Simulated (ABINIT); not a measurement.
# CuO (P1) in ABINIT: reference runs, part 2 of 2

ABINIT 10.8.3 (patched build). The steps go on from the part before.

### Step 3. Single point, PBE

run.py

```python
import json, os
import numpy as np
from ase.units import GPa
from ase.calculators.abinit import Abinit, AbinitProfile
from ase.io import read

atoms = read('POSCAR')

profile = AbinitProfile(command='mpirun --bind-to none -np 4 abinit', pp_paths=[os.path.abspath('pseudos')])
params = dict(
    pps='pawxml', xc='PBE',
    chksymtnons=0,
    tolsym=1e-06,
    ecut=707.496,
    pawecutdg=1306.1465,
    pawxcdev=0,
    pawovlp=30,
    kptopt=1,
    ngkpt=[9, 5, 5],
    nshiftk=1,
    shiftk=[0.0, 0.0, 0.0],
    ixc=11,
    nband=60,
    occopt=3,
    tsmear=0.05,
    nstep=100,
    tolvrs=1e-09,
    prtwf=0,
    prtden=0,
)

atoms.calc = Abinit(profile=profile, directory='run', **params)
energy = atoms.get_potential_energy()
forces = atoms.get_forces()
stress = atoms.get_stress()
print(f'energy {energy:.6f} eV')
print('forces (eV/A)')
print(np.round(forces, 5))
print('stress (GPa, Voigt, tension positive)', np.round(stress / GPa, 4))
json.dump(dict(energy=energy, forces=forces.tolist(), stress=stress.tolist(), cell=atoms.cell.tolist(), frac=atoms.get_scaled_positions(wrap=False).tolist()), open('results.json', 'w'))
```

POSCAR

```
CuO
1.0
    2.3418500000     -1.7113000000      0.0000000000
   -1.4918200000     -1.7113000000     -5.0578700000
    2.3418500000      5.1339000000      0.0000000000
Cu O
4 4
Direct
    0.3213271600      0.9565765600      0.2905417800
    0.6786728400      0.0434234400      0.7094582200
    0.3225567000      0.5218645100      0.6836463300
    0.6774433000      0.4781354900      0.3163536700
    0.4176716400      0.7073204800      0.0098998500
    0.4139283600      0.7926795200      0.6585001500
    0.2249395900      0.3481680500      0.0734239800
    0.9434604100      0.1518319500      0.2581760200
```

Potentials or basis: JTH PAW PBE v2.0.

The run is started by

```
$ python run.py
```

The program printed:

```text
energy -23289.596740 eV
forces (eV/A)
[[  3.60536  -0.60253   2.74345]
 [  5.47083  -5.50237 -14.81748]
 [  0.48321   2.33695   8.70471]
 [  5.32383  -0.07847  -3.05583]
 [  2.04562   2.12345   0.70833]
 [ -5.82329   1.60689   6.63054]
 [ -7.07682  -1.74004   2.67478]
 [ -4.02874   1.85612  -3.5885 ]]
stress (GPa, Voigt, tension positive) [-48.4426 -40.6285 -81.1978 -21.7762   2.6974  -3.1504]
```

abinit.in:

```text
chksymtnons 0
ecut 707.496 eV
ixc 11
kptopt 1
natom 8
nband 60
ngkpt
9 5 5
nshiftk 1
nsppol 1
nstep 100
occopt 3
pawecutdg 1306.1465 eV
pawovlp 30
pawxcdev 0
prtden 0
prtwf 0
shiftk
0.0 0.0 0.0
tolsym 1e-06
tolvrs 1e-09
tsmear 0.05 eV
#Definition of the unit cell
acell
1.00000000000000 1.00000000000000 1.00000000000000 Angstrom
rprim
2.34185000000000 -1.71130000000000 0.00000000000000
-1.49182000000000 -1.71130000000000 -5.05787000000000
2.34185000000000 5.13390000000000 0.00000000000000
chkprim 0 # Allow non-primitive cells
#Definition of the atom types
ntypat 2
znucl 8 29
#Enumerate different atomic species
typat
 2 2 2 2 1 1 1 1
pseudos "./pseudos/O.GGA_PBE-JTH.xml,
./pseudos/Cu.GGA_PBE-JTH.xml"
#Definition of the atoms
xcart
0.01108368478973 -1.31385890740305 -9.14294831474702
6.02069534174664 4.54774722654778 -0.41504076533981
2.98170182124074 3.90174375558244 -4.98797528786486
3.05007720529563 -0.66785543643770 -4.57001379222196
-0.10183081119401 -3.54205384816902 -6.76056142396177
2.51131665931176 2.48651270080017 -7.57642219616847
0.33886316809153 -1.14103124880726 -3.32778641993512
4.88975390907227 -1.03731592296864 -1.45120812010829
chkexit 1 # abinit.exit file in the running directory terminates after the current SCF
```

abinit.abo:

```text
.Version 10.8.3 of ABINIT
 Symmetries : space group P1 (#  1); Bravais aP (primitive triclinic)
================================================================================
 Values of the parameters that define the memory need of the present run
     intxc =       0    ionmov =       0      iscf =      17    lmnmax =      18
[... 390 lines left out ...]
                       3.2255669999E-01  5.2186450998E-01  6.8364632997E-01
                       6.7744329997E-01  4.7813548998E-01  3.1635366999E-01
                       4.1767163998E-01  7.0732047997E-01  9.8998499996E-03
                       4.1392835998E-01  7.9267951997E-01  6.5850014998E-01
                       2.2493958999E-01  3.4816804999E-01  7.3423979997E-02
                       9.4346040996E-01  1.5183194999E-01  2.5817601999E-01
 Calculation completed.
```

What came out:

```yaml
Free_energy: -23289.5967 eV
Pressure: 56.8 GPa
Largest_force: 16.726 eV/Å
Band_gap_on_the_k_mesh: none (metal or under the smearing width)
```

Forces on the atoms (eV/Å):
```
Cu    3.605  -0.603   2.743
Cu    5.471  -5.502 -14.817
Cu    0.483   2.337   8.705
Cu    5.324  -0.078  -3.056
O     2.046   2.123   0.708
O    -5.823   1.607   6.631
O    -7.077  -1.740   2.675
O    -4.029   1.856  -3.588
```

Stress tensor (GPa, compression positive):
```
48.44  3.15 -2.70
 3.15 40.63 21.78
-2.70 21.78 81.20
```

Levels at points of the mesh, in eV from the Fermi level:
```csv
k point,band 47,band 48,band 49,band 50,band 51,band 52,band 53,band 54
"(0.00, 0.00, 0.00)",-0.59,-0.40,-0.29,0.00,0.21,0.36,0.64,4.16
```

Caveat: the atomic spheres overlap; the pressure on the cell as given is tens of GPa; the run has no spin polarisation; semilocal functionals often make such compounds metallic where correlation or magnetic order opens a gap, which also shifts bond lengths; forces of over 1 eV/Å show positions far from the minimum, so gaps and moduli don't describe the material at rest. With open d or f shells a metallic result of PBE can be an artefact of self-interaction; +U or a hybrid may open a gap.
